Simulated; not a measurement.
## TiPd: zone-centre modes at 25 GPa

These are results of DFT PBEsol, scalar-relativistic, plane waves, PAW, not measurements. Plane waves to 420 eV; Γ-centred k mesh 14×14×14; Fermi-Dirac smearing of 0.15 eV. No spin polarisation. Phonons by linear response, acoustic sum rule imposed.

The cell, relaxed at 25 GPa:
```xyz
2
Lattice="3.0171 0.0000 0.0000 0.0000 3.0171 0.0000 0.0000 0.0000 3.0171" Properties=species:S:1:pos:R:3 pbc="T T T"
Ti    1.5086    1.5086    1.5086
Pd    0.0000    0.0000    0.0000
```

In a metal, frequencies and elastic constants depend on the k mesh and the smearing, soft modes and shear constants most. Other phases may be more stable at this pressure.

Optical modes at Γ; i marks an imaginary frequency:
```tsv
frequency (cm⁻¹)	degeneracy
228	3
```

All 3 optical modes at Γ are real: no displacement of atoms at fixed cell lowers the energy to second order. Strains and modes at other wave vectors aren't tested by this run.

Cost: 1 run of about 0.61 core-minutes, on Arm Neoverse V2 (shared hosts).